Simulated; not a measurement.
## How much do the gradients of K3VS4 depend on the method?

Cell: a Materials Project structure (computed, not necessarily an observed phase), ions relaxed with PBE at fixed cell.

Space group Pnma (No. 62); a = 9.1511, b = 10.5830, c = 9.2085 Å.

| site | Wyckoff | site symmetry | x | y | z |
| --- | --- | --- | --- | --- | --- |
| K1 | 8d | 1 | 0.0531 | 0.9550 | 0.2077 |
| K2 | 4c | .m. | 0.1381 | 0.2500 | 0.4167 |
| V | 4c | .m. | 0.7833 | 0.7500 | 0.0144 |
| S17 | 8d | 1 | 0.3317 | 0.0819 | 0.0510 |
| S18 | 4c | .m. | 0.1975 | 0.2500 | 0.7520 |
| S22 | 4c | .m. | 0.9997 | 0.2500 | 0.0798 |

One atom of each set is listed.

First run. Level of theory: DFT, PBE, plane waves and PAW, scalar-relativistic, 420 eV cutoff, Γ-centred 3×3×3 k-points, Fermi–Dirac smearing 0.02 eV.

```
site  V_zz (10²¹ V/m²)     η
  K1              1.23  0.67
  K2              1.58  0.62
   V             -0.66  0.72
 S17              0.83  0.13
 S18              1.67  0.44
 S22              0.80  0.66
```

Second run. The same atoms and settings, except that the functional is r2SCAN and the cutoff is 500 eV.

(1) Given the first result, estimate the second.

## Answers

(1) 

```tsv
site	V_zz	η	change of V_zz
K1	1.34	0.63	+0.11
K2	1.70	0.65	+0.12
V	-0.64	0.70	+0.02
S17	1.37	0.13	+0.54
S18	2.27	0.34	+0.60
S22	1.41	0.28	+0.61
```

The largest change of V_zz is on S22, from 0.80 to 1.41. In per cent, |V_zz| changes by +7 to +9 on K, -3 on V, +36 to +76 on S (all sites that start above 0.5). Where |V_zz| stays above 0.1, η moves most on S22, from 0.66 to 0.28.

Run times: of two timed runs behind this (inputs of 32 atoms), the shorter took 64 s of wall time and the longer 75 s, on 4 threads of Arm Neoverse V2 or Intel Xeon Platinum 8375C (Ice Lake). Launch command: `dft run input.yaml --threads 4 --pin off --max-ram 10240MiB --backend cpu --events-out ev --progress --plain --runs-dir out`. The hosts were shared with other jobs. The program was a development build.
